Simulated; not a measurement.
**Density of states of CuPd**

```xyz
2
Lattice="2.9804 0.0000 0.0000 0.0000 2.9804 0.0000 0.0000 0.0000 2.9804" Properties=species:S:1:pos:R:3 pbc="T T T"
Cu    0.0000    0.0000    0.0000
Pd    1.4902    1.4902    1.4902
```

The cell is the one relaxed in the Materials Project (mp-1018029), not relaxed further here; entries there can be hypothetical.

Spin polarisation is left out, and whether a magnetic state lies lower isn't shown here.

Computed with DFT, PBEsol, all-electron LAPW, scalar-relativistic.

Numerical set-up: a Γ-centred 12×12×12 k mesh, Fermi–Dirac smearing of 0.08 eV, basis error target 0.25 meV/atom, no spin polarisation.

States per eV and cell, averaged over 0.4 eV, from -7.8 to 6.0 eV, with energies (bin centres) from the Fermi level; empty bins are left out. The partial columns, the largest 3 alone, are projections on Löwdin-orthogonalised atomic shells (those that the program's projection atoms carry: the occupied ones and, for some elements, an empty d or f shell; other empty shells have no column), summed over atoms of an element. Weights on diffuse s and p shells depend on that basis and aren't pure angular character.

```
E (eV)  total  Cu 3d  Pd 4d  Cu 4s
  -7.7   0.05   0.00   0.00   0.05
  -7.3   0.12   0.00   0.00   0.11
  -6.9   0.17   0.00   0.00   0.15
  -6.5   0.22   0.00   0.01   0.19
  -6.1   0.28   0.01   0.02   0.23
  -5.7   0.37   0.02   0.06   0.27
  -5.3   0.75   0.07   0.27   0.37
  -4.9   1.73   0.22   0.91   0.53
  -4.5   1.72   0.33   1.09   0.25
  -4.1   3.20   1.08   1.89   0.10
  -3.7   3.46   1.10   2.26   0.01
  -3.3   4.76   1.95   2.72   0.02
  -2.9   3.97   2.00   1.86   0.04
  -2.5   5.61   3.24   2.00   0.21
  -2.1   2.63   1.67   0.72   0.12
  -1.7   3.12   1.96   1.03   0.05
  -1.3   8.73   5.78   2.86   0.03
  -0.9   5.05   2.65   2.23   0.11
  -0.5   4.58   1.58   2.75   0.19
  -0.1   2.24   0.83   1.21   0.14
   0.3   0.50   0.13   0.16   0.13
   0.7   0.38   0.08   0.10   0.11
   1.1   0.40   0.05   0.09   0.09
   1.5   0.64   0.04   0.13   0.08
   1.9   0.63   0.03   0.10   0.07
   2.3   0.59   0.03   0.08   0.06
   2.7   0.55   0.02   0.06   0.05
   3.1   0.52   0.02   0.04   0.04
   3.5   0.49   0.01   0.03   0.04
   3.9   0.46   0.01   0.03   0.03
   4.3   0.41   0.01   0.02   0.03
   4.7   0.37   0.01   0.01   0.02
   5.1   0.35   0.00   0.01   0.02
   5.5   0.30   0.00   0.01   0.02
   5.9   0.23   0.00   0.00   0.02
```

Q: Which of the resolved shells contributes most within 0.3 eV of the Fermi level?

A: Pd 4d, with 52 % of all states there; Cu 3d follows with 36 %.

Q: Where is the centre of the filled Cu 3d states between -14 eV and the top of the filled states?

A: -2.02 eV from the Fermi level.

Timing: the run behind this (2 atoms in its input) needed 45 s of wall time on one thread (processor not recorded). The program was a development build.
